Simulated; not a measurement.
Input, command and steps of a relaxation.

```yaml
crystal:
  lattice:
    - [5.4423087469, 5.4423087469, 5.4423087469]
    - [-5.4423087469, -5.4423087469, 5.4423087469]
    - [5.4423087469, -5.4423087469, -5.4423087469]
  atoms:
    - { symbol: Zn, position: [0.2523008472, 0.2510197842, 0.4745222076] }
    - { symbol: Zn, position: [0.4987735682, -0.0021477612, 0.4972983941] }
    - { symbol: Zn, position: [0.2502499324, 0.5021770231, 0.2501207835] }
    - { symbol: Zn, position: [0.5023976153, 0.2500211952, 0.2501322098] }
    - { symbol: Zn, position: [0.7495497138, 0.0014794595, 0.2487390493] }
    - { symbol: Zn, position: [0.7495532077, 0.7493102702, 0.5009137883] }
    - { symbol: Zn, position: [-0.0019045316, 0.4985696883, 0.4972999559] }
    - { symbol: Zn, position: [0.2527332179, -0.0219272084, 0.7500138577] }
    - { symbol: Zn, position: [0.2502558902, 0.7507220777, 0.0016128545] }
    - { symbol: Zn, position: [0.5232267127, 0.5227944245, 0.0227138623] }
    - { symbol: Zn, position: [0.7509625613, 0.2500355321, 0.001609377] }
    - { symbol: Zn, position: [-0.0018956196, -0.0021253899, -0.0020238586] }
    - { symbol: Zn, position: [0.0016972389, 0.7493333582, 0.2487657283] }
    - { symbol: Zn, position: [0.502397528, 0.7507063687, 0.7494553882] }
    - { symbol: Zn, position: [0.7509588618, 0.5021898634, 0.7494842157] }
    - { symbol: Zn, position: [-0.0257843732, 0.2478990023, 0.7451560945] }
    - { symbol: Cl, position: [0.2510800332, 0.2505004733, 0.7493530208] }
    - { symbol: S, position: [0.5027259556, 0.001088283, 0.7494639312] }
    - { symbol: S, position: [0.250241291, 0.5024858957, 0.500489346] }
    - { symbol: S, position: [0.5027438639, 0.2500293413, 0.5005174265] }
    - { symbol: S, position: [0.7488335047, -0.0024589469, 0.4969712991] }
    - { symbol: S, position: [0.7502483427, 0.7500205628, 0.7494554424] }
    - { symbol: S, position: [0.0013166179, 0.5024892586, 0.7494576158] }
    - { symbol: S, position: [0.2502458687, 0.0010812163, 0.001901489] }
    - { symbol: S, position: [0.2502362968, 0.7500208122, 0.249444066] }
    - { symbol: S, position: [0.4991821159, 0.4989563256, 0.2508412094] }
    - { symbol: S, position: [0.7502480793, 0.2500283119, 0.2494455033] }
    - { symbol: S, position: [-0.0022076878, -0.0024329753, 0.2480365549] }
    - { symbol: S, position: [-0.0021944613, 0.7486386549, 0.4970093842] }
    - { symbol: S, position: [0.4991830599, 0.7514097123, -0.0016109519] }
    - { symbol: S, position: [0.7516419482, 0.4989615086, -0.0016028977] }
    - { symbol: S, position: [0.001319501, 0.2500236127, 0.0018981648] }
  host:
    lattice:
      - [0.0, 2.7211543734, 2.7211543734]
      - [2.7211543734, 0.0, 2.7211543734]
      - [2.7211543734, 2.7211543734, 0.0]
    atoms:
      - { symbol: Zn, position: [0.0, 0.0, 0.0] }
      - { symbol: S, position: [0.25, 0.25, 0.25] }
total_charge: 1
basis:
  ecutwfc: 420
  xc_grid: 2
kpoints:
  mp_grid: { grid: [2, 2, 2], shift: [0.5, 0.5, 0.5] }
hamiltonian:
  xc: pbe
scf:
  occupations: { method: gaussian, width: 0.01 }
output:
  forces: true
  stress: false
  eigenvalues: true
  charged_corrections:
    defect_position: [0.25, 0.25, 0.75]
    epsilon: [[9.3732, 0.0, 0.0], [0.0, 9.3732, 0.0], [0.0, 0.0, 9.3732]]
relax:
  adjacent_minimum: "off"
  f_tol: 0.025
  max_steps: 45
```

```bash
dft run input.yaml --threads 4 --pin off --max-ram 10240MiB --backend cpu --events-out ev --progress --plain --runs-dir out
```

All numbers below come from DFT PBE, scalar-relativistic, plane waves, PAW.

The cell holds a point defect: Cl on a S site (d), charge +1.

Of 4 frames 3 are shown, positions in Å and forces in eV/Å; the SCF threshold varies from step to step.

```xyz
32
Lattice="5.4423 5.4423 5.4423 -5.4423 -5.4423 5.4423 5.4423 -5.4423 -5.4423" Properties=species:S:1:pos:R:3:forces:R:3 pbc="T T T" step=1 free_energy_over_end_meV_per_atom=0.26
Zn    2.5895   -2.5755    0.1567   -0.0819   -0.0150   -0.0989
Zn    5.4326    0.0197   -0.0037   -0.0186   -0.0009   -0.0199
Zn   -0.0098   -2.7323    2.7337   -0.0198    0.0132   -0.0044
Zn    2.7348    0.0122    2.7336   -0.0088    0.0178    0.0072
Zn    5.4249    2.7175    2.7336   -0.0099    0.0149    0.0182
Zn    2.7275   -2.7248    5.4311    0.0260    0.0152   -0.0024
Zn   -0.0173   -5.4302   -0.0035   -0.0069   -0.0071   -0.0003
Zn    5.5766   -2.5870   -2.8257   -0.0681   -0.0228   -0.1479
Zn   -2.7149   -2.7325    5.4389    0.0056    0.0025    0.0041
Zn    0.1260   -0.1213    5.5692    0.0004   -0.0171    0.0438
Zn    2.7350    2.7174    5.4390    0.0174    0.0014    0.0201
Zn   -0.0098    0.0123   -0.0109   -0.0112   -0.0098    0.0112
Zn   -2.7150   -5.4227    2.7335    0.0032   -0.0123   -0.0026
Zn    2.7274   -5.4301    2.7410    0.0141    0.0082   -0.0115
Zn    5.4328   -2.7250    2.7411    0.0048   -0.0136    0.0036
Zn    2.5659   -5.5448   -2.8466    0.1753   -0.1997    0.0032
Cl    4.0814   -4.0751   -1.3485   -0.0080    0.0010   -0.0162
S     6.8089   -1.3487   -1.3369    0.0276    0.0329    0.0385
S     1.3510   -4.0966    1.3728    0.0085    0.0160    0.0034
S     4.0993   -1.3486    1.3729    0.0345    0.0359    0.0367
S     6.7934    1.3841    1.3573   -0.0646    0.0671   -0.0585
S     4.0800   -4.0775    4.0862   -0.0092    0.0027   -0.0024
S     1.3512   -6.8063   -1.3369    0.0082    0.0254   -0.0293
S     1.3664    1.3457    1.3575   -0.0293    0.0499    0.0397
S    -1.3624   -4.0775    4.0862    0.0072   -0.0032    0.0087
S     1.3664   -1.3639    4.0670   -0.0084    0.0052    0.0216
S     4.0799    1.3648    4.0863    0.0015   -0.0040   -0.0086
S     1.3511   -1.3487   -1.3751    0.0402   -0.0358    0.0560
S    -1.3814   -6.7911    1.3575    0.0686   -0.0516    0.0574
S    -1.3815   -1.3639    6.8149    0.0396    0.0226   -0.0258
S     1.3664    1.3839    6.8149   -0.0235   -0.0256   -0.0217
S    -1.3432   -1.3639    1.3576   -0.1143    0.0864    0.0769
32
Lattice="5.4423 5.4423 5.4423 -5.4423 -5.4423 5.4423 5.4423 -5.4423 -5.4423" Properties=species:S:1:pos:R:3:forces:R:3 pbc="T T T" step=2 free_energy_over_end_meV_per_atom=0.09
Zn    2.5884   -2.5783    0.1507   -0.0462   -0.0100   -0.0586
Zn    5.4306    0.0185   -0.0053   -0.0050   -0.0012   -0.0075
Zn   -0.0126   -2.7293    2.7346   -0.0057    0.0038    0.0034
Zn    2.7320    0.0147    2.7352   -0.0054    0.0071    0.0037
Zn    5.4258    2.7186    2.7361    0.0008   -0.0005    0.0059
Zn    2.7299   -2.7235    5.4331    0.0067    0.0008    0.0012
Zn   -0.0164   -5.4302   -0.0036    0.0003    0.0003   -0.0037
Zn    5.5754   -2.5864   -2.8328   -0.0372   -0.0130   -0.0859
Zn   -2.7140   -2.7303    5.4393    0.0033    0.0010   -0.0005
Zn    0.1263   -0.1218    5.5713    0.0036   -0.0123    0.0262
Zn    2.7348    2.7173    5.4407    0.0023   -0.0022    0.0022
Zn   -0.0118    0.0123   -0.0080   -0.0047    0.0013    0.0029
Zn   -2.7144   -5.4251    2.7344    0.0018   -0.0030    0.0011
Zn    2.7288   -5.4285    2.7386    0.0036    0.0044   -0.0038
Zn    5.4324   -2.7266    2.7404   -0.0004   -0.0062    0.0003
Zn    2.5722   -5.5539   -2.8476    0.1019   -0.1127    0.0006
Cl    4.0830   -4.0771   -1.3544   -0.0123    0.0057    0.0013
S     6.8100   -1.3481   -1.3384    0.0148    0.0169    0.0278
S     1.3499   -4.0936    1.3732    0.0071    0.0028    0.0008
S     4.0971   -1.3478    1.3743    0.0259    0.0180    0.0190
S     6.7925    1.3832    1.3567   -0.0381    0.0471   -0.0301
S     4.0795   -4.0774    4.0868   -0.0003    0.0012   -0.0016
S     1.3514   -6.8064   -1.3390    0.0029    0.0176   -0.0078
S     1.3654    1.3487    1.3574   -0.0138    0.0219    0.0253
S    -1.3633   -4.0771    4.0865    0.0025   -0.0017    0.0013
S     1.3660   -1.3638    4.0700   -0.0034    0.0063    0.0037
S     4.0799    1.3651    4.0870   -0.0002    0.0000   -0.0016
S     1.3515   -1.3485   -1.3713    0.0215   -0.0206    0.0266
S    -1.3780   -6.7915    1.3593    0.0315   -0.0278    0.0323
S    -1.3783   -1.3631    6.8148    0.0123    0.0162   -0.0149
S     1.3662    1.3813    6.8151   -0.0131   -0.0093   -0.0130
S    -1.3472   -1.3621    1.3595   -0.0571    0.0485    0.0432
32
Lattice="5.4423 5.4423 5.4423 -5.4423 -5.4423 5.4423 5.4423 -5.4423 -5.4423" Properties=species:S:1:pos:R:3:forces:R:3 pbc="T T T" step=4 free_energy_over_end_meV_per_atom=0.00
Zn    2.5868   -2.5835    0.1382    0.0002   -0.0009   -0.0014
Zn    5.4306    0.0184   -0.0038   -0.0003   -0.0003   -0.0003
Zn   -0.0119   -2.7284    2.7364   -0.0002    0.0003    0.0003
Zn    2.7318    0.0149    2.7366   -0.0006    0.0006    0.0000
Zn    5.4272    2.7173    2.7364    0.0000    0.0001    0.0005
Zn    2.7282   -2.7249    5.4352    0.0007   -0.0002    0.0001
Zn   -0.0150   -5.4273   -0.0036   -0.0001   -0.0002   -0.0003
Zn    5.5715   -2.5845   -2.8463   -0.0002    0.0002   -0.0014
Zn   -2.7142   -2.7284    5.4387    0.0005    0.0000   -0.0001
Zn    0.1289   -0.1256    5.5791    0.0004   -0.0008    0.0008
Zn    2.7316    2.7173    5.4388    0.0004   -0.0003    0.0001
Zn   -0.0118    0.0151   -0.0069   -0.0004   -0.0001    0.0002
Zn   -2.7138   -5.4243    2.7364   -0.0003    0.0001    0.0001
Zn    2.7286   -5.4276    2.7397   -0.0004    0.0007   -0.0004
Zn    5.4306   -2.7253    2.7396    0.0000    0.0000    0.0001
Zn    2.5868   -5.5682   -2.8471    0.0015   -0.0010    0.0002
Cl    4.0796   -4.0762   -1.3546   -0.0008    0.0001   -0.0001
S     6.8078   -1.3479   -1.3393   -0.0002    0.0002    0.0000
S     1.3511   -4.0917    1.3737    0.0001    0.0002    0.0004
S     4.0950   -1.3478    1.3736    0.0000    0.0002    0.0001
S     6.7933    1.3817    1.3591   -0.0002   -0.0002   -0.0001
S     4.0794   -4.0762    4.0875   -0.0001    0.0002    0.0001
S     1.3510   -6.8045   -1.3394   -0.0002    0.0002   -0.0001
S     1.3655    1.3507    1.3594    0.0002    0.0003    0.0002
S    -1.3630   -4.0762    4.0875    0.0001    0.0001    0.0003
S     1.3653   -1.3622    4.0720    0.0001    0.0000    0.0003
S     4.0795    1.3661    4.0876    0.0000    0.0001    0.0000
S     1.3511   -1.3479   -1.3701   -0.0001    0.0002    0.0002
S    -1.3780   -6.7905    1.3593    0.0000    0.0001    0.0000
S    -1.3781   -1.3622    6.8156    0.0000    0.0000    0.0002
S     1.3655    1.3813    6.8158   -0.0001    0.0000    0.0001
S    -1.3476   -1.3621    1.3593   -0.0002    0.0000   -0.0001
```

Time: 71 s on 4 threads of Arm Neoverse V2, on a shared host, peak memory 2.3 GiB.